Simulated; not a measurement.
Density of states of NaHF$_{2}$ (R-3m, a = 3.475 Å, b = 3.475 Å, c = 13.823 Å, α = 90.00°, β = 90.00°, γ = 120.00°), in states per eV and primitive cell, averaged over bins of 0.4 eV. Computed with DFT PBE+D3(BJ), scalar-relativistic, plane waves, PAW.

Settings: cutoff 420 eV, Γ-centred mesh 9×9×9 on the computed 4-atom cell, Gaussian smearing of 0.02 eV; no spin polarisation.

The cell is relaxed at this level. The states (both spins) are summed by tetrahedra on a 14×14×14 mesh at the self-consistent density. Energies are bin centres; the table starts no lower than −8 eV and ends at 6 eV, or lower where the solved bands end.

The gap is 6.94 eV at this level, with the zero inside it.

```csv
E − E_F (eV),total,F 2p,Na 3s,H 1s,F 2s
-7.85,3.75,2.93,0.02,0.52,0.22
-7.45,0.00,0.00,0.00,0.00,0.00
-7.05,0.00,0.00,0.00,0.00,0.00
-6.65,0.00,0.00,0.00,0.00,0.00
-6.25,0.00,0.00,0.00,0.00,0.00
-5.85,0.00,0.00,0.00,0.00,0.00
-5.45,0.00,0.00,0.00,0.00,0.00
-5.05,0.66,0.62,0.04,0.00,0.00
-4.65,4.11,3.93,0.14,0.00,0.01
-4.25,8.13,8.00,0.06,0.00,0.01
-3.85,9.07,9.01,0.02,0.00,0.00
-3.45,3.03,3.02,0.00,0.00,0.00
-3.05,0.00,0.00,0.00,0.00,0.00
-2.65,0.00,0.00,0.00,0.00,0.00
-2.25,0.00,0.00,0.00,0.00,0.00
-1.85,0.00,0.00,0.00,0.00,0.00
-1.45,0.00,0.00,0.00,0.00,0.00
-1.05,0.00,0.00,0.00,0.00,0.00
-0.65,0.00,0.00,0.00,0.00,0.00
-0.25,0.00,0.00,0.00,0.00,0.00
0.15,0.00,0.00,0.00,0.00,0.00
0.55,0.00,0.00,0.00,0.00,0.00
0.95,0.00,0.00,0.00,0.00,0.00
1.35,0.00,0.00,0.00,0.00,0.00
1.75,0.00,0.00,0.00,0.00,0.00
2.15,0.00,0.00,0.00,0.00,0.00
2.55,0.00,0.00,0.00,0.00,0.00
2.95,0.00,0.00,0.00,0.00,0.00
3.35,0.00,0.00,0.00,0.00,0.00
3.75,0.08,0.00,0.06,0.01,0.01
4.15,0.15,0.01,0.11,0.01,0.02
4.55,0.22,0.01,0.14,0.02,0.03
4.95,0.29,0.02,0.18,0.04,0.04
5.35,0.37,0.02,0.20,0.07,0.04
5.75,0.41,0.03,0.21,0.08,0.04
```

The columns after the total are the Löwdin projections on the occupied valence shells of the potentials. The rest of the total lies in shells that are empty in the free atom, which aren't projected, and between the atoms.

Wall times: PBE+D3(BJ) cell relaxation, 8.7 s on one thread of Intel Xeon at 2.3 GHz; PBE+D3(BJ) single point (4 atoms), 38 s on one thread (processor not recorded). The times give a sense of scale, and aren't a controlled comparison. Some hosts were shared, and the program was a development build.
